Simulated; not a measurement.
Runs of the program on YSb. The structure is cubic, space group Fm-3m (No. 225). Conventional cell: a = 6.190 Å, b = 6.190 Å, c = 6.190 Å, α = 90.00°, β = 90.00°, γ = 90.00°. Sb (site symmetry m-3m) has 6 Y at 3.10 Å as nearest neighbours. Around Y (site symmetry m-3m) lie 6 Sb at 3.10 Å.

```csv
task,level,spin,cell,cutoff (eV),points for each segment of the path,gap on the mesh (eV),pressure (GPa),relaxed volume (Å³/atom)
single point,r2SCAN50,off,as given,500,-,-,-0.5,-
band structure,HSEsol,off,as given,420,4,none,-1.9,-
relaxation of cell and atoms,HSEsol,off,relaxed,420,-,none,0.0,(d)
single point,HF,off,as given,420,-,(c),8.5,-
single point,PBE0,"SOC, no magnetisation",as given,420,-,none,(a),-
relaxation of cell and atoms,B3LYP,off,relaxed,420,-,none,0.0,30.75
relaxation of cell and atoms,PBE0,off,relaxed,420,-,-,0.0,29.59
relaxation of cell and atoms,HSE06,off,relaxed,420,-,none,0.0,29.61
relaxation of cell and atoms,PBEsol0,off,relaxed,420,-,-,0.0,28.78
relaxation of cell and atoms,HSE03,off,relaxed,420,-,none,0.0,(b)
```

Alike in all rows: potentials or basis built-in PAW; k mesh 4 × 4 × 4; smearing fermi-dirac 0.05 eV; the mesh is coarse, so values aren't converged.

Task: Estimate the missing entries.

Result: (a) -0.2; (b) 29.65; (c) 3.61; (d) 28.82.

Caveats: all runs use coarse meshes; the PAW data sets come from PBE, with cores solved anew for the run's functional, which leaves a small shift of forces and pressure; the plane-wave basis is chosen anew once the cell has moved, so the energies of steps on either side of that aren't comparable (some runs); the thresholds are loose for stress (some runs); spin-orbit coupling is left out, which moves the levels of the heavy elements (some runs).

A k mesh can miss the band edges, and rows without SOC leave out spin-orbit coupling on Sb, Y.

A gap of «none» marks a metal or a gap under the smearing width.

Time and hardware: 10 timed runs behind this (inputs of 2 atoms) took 18 to 74 s of wall time each (median 46 s), on 2 threads of various Arm Neoverse and Intel Xeon processors. For example: r2SCAN50 single point, 18 s; HF single point, 25 s; PBE0 cell relaxation, 42 s; PBEsol0 cell relaxation, 49 s; HSEsol cell relaxation, 68 s; PBE0 single point with spin-orbit coupling, 74 s. Launch command: `dft run input.yaml --threads 2 --pin off --max-ram 5632MiB --backend cpu --events-out ev --progress --plain --runs-dir out`. This isn't a like-for-like benchmark. The hosts were shared, and the program was a development build.
